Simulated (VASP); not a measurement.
Here is a VASP 6.6.1 calculation.

The input run.py:

```python
from ase.calculators.vasp import Vasp
from ase.eos import EquationOfState
from ase.io import Trajectory
from ase.io import read
from ase.units import GPa

atoms = read('POSCAR')
calc = Vasp(
    directory='calc',
    xc='optb86b-vdw',
    pp='PBE',
    setups='materialsproject',
    prec='Accurate',
    encut=520,
    ediff=1e-07,
    ismear=0,
    sigma=0.01,
    lreal=False,
    lasph=True,
    nelm=60,
    algo='Normal',
    isif=2,
    lwave=False,
    lcharg=False,
    kpts=[8, 8, 8],
    gamma=True,
)
atoms.calc = calc
cell = atoms.cell.copy()
volumes, energies = [], []
traj = Trajectory('eos.traj', 'w')
for x in [0.94, 0.96, 0.98, 1.0, 1.02, 1.04, 1.06]:
    atoms.set_cell(cell * x ** (1 / 3), scale_atoms=True)
    volumes.append(atoms.get_volume())
    energies.append(atoms.get_potential_energy())
    traj.write(atoms)
    print(f'{x:5.2f} {volumes[-1]:12.5f} {energies[-1]:14.6f}')

v0, e0, B = EquationOfState(volumes, energies, eos='sj').fit()
print(f'V0 = {v0:.4f} A^3, E0 = {e0:.6f} eV, B = {B / GPa:.2f} GPa')
```

File POSCAR:

```
AgI
1.0
    0.0000000000      3.0845000000      3.0845000000
    3.0845000000      0.0000000000      3.0845000000
    3.0845000000      3.0845000000      0.0000000000
I Ag
1 1
Direct
    0.5000000000      0.5000000000      0.5000000000
    0.0000000000      0.0000000000      0.0000000000
```

Potentials or basis: VASP PAW PBE potentials, release 64 (I, Ag).

Command:

```bash
$ python run.py
```

(1) Predict the equilibrium volume.

(2) Predict the bulk modulus.

(3) Predict the pressure derivative of the bulk modulus.

Answers

(1) 27.91 Å³/atom.

(2) 42 GPa.

(3) 5.4.

Caveat: the PAW data sets were made with another functional, which shifts forces and pressure a little.

The optB86b-vdW equation of state behind this (2 atoms in its input) took 13 min on one MPI rank of Intel Xeon Platinum 8375C (Ice Lake). The host was shared with other jobs, which can slow a run.
